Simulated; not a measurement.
# NbIr: equation of state with BLYP

NbIr:

```
Ir Nb
1.0
     2.85035    0.00000    0.00000
     0.00000    2.85035    0.00000
     0.00000    0.00000    3.86100
Ir Nb
1 1
Direct
  0.00000 0.00000 0.00000
  0.50000 0.50000 0.50000
```

```
Program             : unnamed code
Task                : equation of state
Functional          : BLYP
Potentials or basis : built-in PAW
Cutoff              : 420 eV
Density cutoff      : 1680 eV
k mesh              : 9 × 9 × 7
Occupations         : fermi-dirac, width 0.05 eV
Spin                : no spin polarisation
```

The equilibrium volume is 16.75 Å³/atom (rough: see the caveat) and the bulk modulus at fixed shape and positions is 229 GPa (rough).

Energy against volume, from the lowest point:
```
volume (Å³/atom)  energy (meV/atom)
          14.743             216.28
          15.057             147.98
          15.371              94.39
          15.684              54.03
          15.998              25.62
          16.312               7.96
          16.625               0.00
```

All runs of the series together: 8 s on 2 threads of Arm Neoverse V1 (shared host).

Caveat: the potentials were made for another functional, which shifts forces and pressure; the minimum lies near or beyond the end of the volumes run; the cell was scaled at fixed shape and fractional positions, which overstates the stiffness of a crystal with free parameters, most of all of layers and chains. The run has no spin-orbit coupling, so splittings on Ir are missing.
